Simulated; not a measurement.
# F: a faulty run and its cure

The input below was meant for crystalline F, with PBE, plane waves and PAW.

```yaml
crystal:
  lattice:
    - [2.75, -1.64, 0.0]
    - [2.75, 1.64, 0.0]
    - [-1.53472, 0.0, 7.11639]
  atoms:
    - { symbol: F, position: [0.968, 0.602, 0.0997] }
    - { symbol: F, position: [0.398, 0.032, 0.4003] }
    - { symbol: F, position: [0.032, 0.398, 0.9003] }
    - { symbol: F, position: [0.602, 0.968, 0.5997] }
basis:
  ecutwfc: 420
kpoints:
  mp_grid: { grid: [10, 10, 4] }
hamiltonian:
  xc: pbe
scf:
  occupations: { method: gaussian, width: 0.02 }
  max_iter: 2
  convergence: { accept_max_iter: true }
  initial_density: { chi_scale: 0, normalization: atom }
output:
  forces: true
  stress: true
  eigenvalues: true
```

From the log (HF is the Harris–Foulkes energy, dr2 the density residual in eV):

```text
Warning: output.stress: scf.convergence.accept_max_iter lets an SCF close with its threshold on dr2 unmet. What such a close leaves in the stress no threshold then bounds, and a free energy that looks settled does not show it. To mend it, remove scf.convergence.accept_max_iter
Pseudopotential: F, paw, valence charge 7, recommended cutoff 420 eV (normal)
Crystal: 4 atoms, lattice volume = 64.190 Å³
Basis set: ecut = 420 eV, 1289 PW (Γ), exchange–correlation on 48×48×100 points (8 copies of the dense FFT grid, shifted against one another)
Bands: 18, of which v1, the nominal top of the filled ones, is band 14 counted from 1 (13 counted from 0)
Symmetry: 4 space group operations
Space group: C2/c (ITA 15), of the structure as read, at distance tolerance 4.0e-5 Å
k-points: 117 of 400
Initial density: superposition of atomic densities
SCF iter   1: HF=-3223.777047 eV  Δρ=1.64e-1  dr2=3.36e0
SCF iter   2: F=-3222.240698 eV  HF=-3222.514491 eV  Δρ=7.49e-2  dr2=6.05e-1
stopped at the declared iteration budget: scf.max_iter = 2 spent with dr2 = 6.0e-1 eV against the standard gate 1.0e-7 eV (scf.convergence.accept_max_iter; the run is reported unconverged — every observable carries the unconverged density's error)
SCF 1 stopped at its iteration budget after 2 iterations (unconverged): F = -3222.240698 eV  dr2 = 6.05e-1
SCF stopped at the declared iteration budget after 2 iterations (unconverged)
Free energy (F): -3222.240698 eV
E sigma→0 (E₀):  -3222.240698 eV
Fermi energy:    -2.787250 eV
--- Forces (eV/Å), atoms counted from 1 ---
  atom   1  F     -0.13651140    -0.65405623    -2.10646763
  atom   2  F      0.13651140    -0.65405623     2.10646763
  atom   3  F      0.13651140     0.65405623     2.10646763
  atom   4  F     -0.13651140     0.65405623    -2.10646763
--- Stress (GPa, compression-positive) ---
        2.304462       0.000000      -0.770862
        0.000000       0.905258       0.000000
       -0.770800       0.000000     -12.051941
  P = ⅓ Tr σ = -2.9474 GPa (-29.474 kbar)
```

**Question.** What is the cause?
A. An unconverged density accepted at the iteration limit
B. A total moment locked at a wrong value
C. A smearing wider than the gap allows
D. An atom left out of the cell, with fixed occupations
E. A relaxation cut at too few steps

**Answer.** A. The numbers come from a density that isn't self-consistent. The cure is a higher limit and no acceptance.

Fix (which also takes the starting density of the reference run):

```diff
 scf:
-  max_iter: 2
-  convergence: { accept_max_iter: true }
-  initial_density: { chi_scale: 0, normalization: atom }
```

With the mended input the run converges and gives a pressure of -4.14 GPa, a largest force of 1.922 eV/Å, a gap on the mesh of 1.98 eV.

Of two timed runs behind this (inputs of 4 atoms; 1 unconverged or failed), the shorter lasted 2.2 s of wall time and the longer 3.2 s, on 2 threads (processor not recorded). The program was a development build.
